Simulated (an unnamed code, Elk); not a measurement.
# Core levels of ZnAg

```
Zn Ag
1.0
     3.15600    0.00000    0.00000
     0.00000    3.15600    0.00000
     0.00000    0.00000    3.15600
Zn Ag
1 1
Direct
  0.50000 0.50000 0.50000
  0.00000 0.00000 0.00000
```

Atom numbers follow the list: Zn1, Ag2.

The cell is COD entry 9008800, as deposited and not checked against the literature; nothing was relaxed.

All numbers below come from Elk 11.2.3 with local patches, DFT, PBE, all-electron APW+lo, Dirac cores, scalar-relativistic bands.

The runs use a Γ-centred 9×9×9 k mesh, Fermi–Dirac smearing of 0.0816 eV, R·Kmax = 8 on the mean sphere radius, lmax = 10, no spin polarisation; the unnamed code's LAPW agrees with Elk's plain run of this crystal in finding no gap (where the two part, Elk's levels and gaps are left out).

Levels are Kohn–Sham eigenvalues in eV below the Fermi level. Cores are solved by the Dirac equation on point nuclei, without Breit or QED terms; the bands are scalar-relativistic. These are initial-state values: measured binding energies are usually larger (except deep s levels of the heaviest atoms), while splittings and shifts carry over better.

Zn1 (sphere radius 2.28 bohr, 28.66 e inside): 1s 9520.6, 2s 1155.22, 2p1/2 1017.00, 2p3/2 993.12, 3s 126.42
Ag2 (sphere radius 2.47 bohr, 45.71 e inside): 1s 25314.0, 2s 3724.5, 2p1/2 3461.0, 2p3/2 3285.6, 3s 681.14, 3p1/2 576.31, 3p3/2 545.36, 3d3/2 359.85, 3d5/2 353.62

(1) What are the spin–orbit splittings of the core shells of Ag2?

Shifts from these values (positive: deeper below the Fermi level) under changes of the run:

| change | Zn1 1s (eV) | Zn1 3s (eV) | Ag2 1s (eV) | Ag2 3d5/2 (eV) |
| --- | --- | --- | --- | --- |
| volume scaled by 1.05 | -0.07 | -0.09 | -0.13 | -0.15 |
| functional revPBE | ? | +0.11 | +1.08 | -0.02 |
| functional PBEsol | -8.55 | ? | -14.14 | -0.01 |
| volume scaled by 0.95 | +0.07 | +0.10 | +0.13 | +0.15 |

(2) Give the missing entry: row "functional PBEsol", column "Zn1 3s (eV)".

(3) Give the missing entry: row "functional revPBE", column "Zn1 1s (eV)".

Results:

(1) 2p 175.4 eV, 3p 30.9 eV, 3d 6.2 eV.

(2) -0.38.

(3) +0.76.

Wall times with 2 atoms in the input: unnamed code, 16 s, on one thread of Arm Neoverse N1 (where recorded). The times give a sense of scale. Some hosts were shared with other jobs. The unnamed code was a development build.
